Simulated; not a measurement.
# NiF2 under pressure: fit and missing row

NiF2, P4_2/mnm, a = 4.757 Å, c = 3.138 Å. The program: PBE+U, PAW, 420 eV, Γ-centred 6×6×8 mesh on 6 atoms, Gaussian smearing 0.02 eV; U_eff Ni 6.20 eV; collinear spin, largest moment 1.8 μB. Cell and atoms are relaxed at each pressure, and no other structure is tried, so the rows at high pressure may lie past a change of phase.

| V (Å³/atom) | P (GPa) |
| --- | --- |
| 8.817 | 60.00 |
| 9.813 | 29.98 |
| 10.584 | 15.00 |
| ? | 8.04 |
| 11.511 | 3.05 |
| 11.835 | 0.01 |
| 12.215 | -2.97 |

Take V0 = 11.835 Å³/atom, count pressures from its P0 = 0.01 GPa, fit the third-order Birch–Murnaghan form to the other rows, and predict the missing volume.

With the Eulerian strain f = ½[(V0/V)^(2/3) − 1] and y = (P − P0)/[3f(1 + 2f)^(5/2)], the form is the line y = B0 + 1.5 B0 (B0′ − 4) f. Rows (f, y): 0.10842, 112.9; 0.06652, 109.9; 0.03866, 107.3; 0.00934, 103.6; -0.01042, 100.5. Means f = 0.04250, y = 106.84; Σ(Δf)² = 0.008837, ΣΔfΔy = 0.9142; the slope is their ratio. y = 102.4 + 103.4 f GPa, so B0 = 102.4 GPa and B0′ = 4 + 2 × (103.4)/(3 × 102.4) = 4.67. P = 8.04 GPa is met at f = 0.02285 (y = 104.76), so V = V0 (1 + 2f)^(−3/2) = 11.068 Å³/atom. The run gave 11.073 Å³/atom, so the fit is 0.005 Å³/atom too low, within the rms miss on the fitted rows (0.007 Å³/atom).

The state reached may not be the lowest one. The program reads another magnetic order as possibly lower. Moments started parallel, and an antiferromagnetic order may lie lower.

Cost: 7 runs of about 16 core-minutes in all, on Arm Neoverse V1 (shared hosts).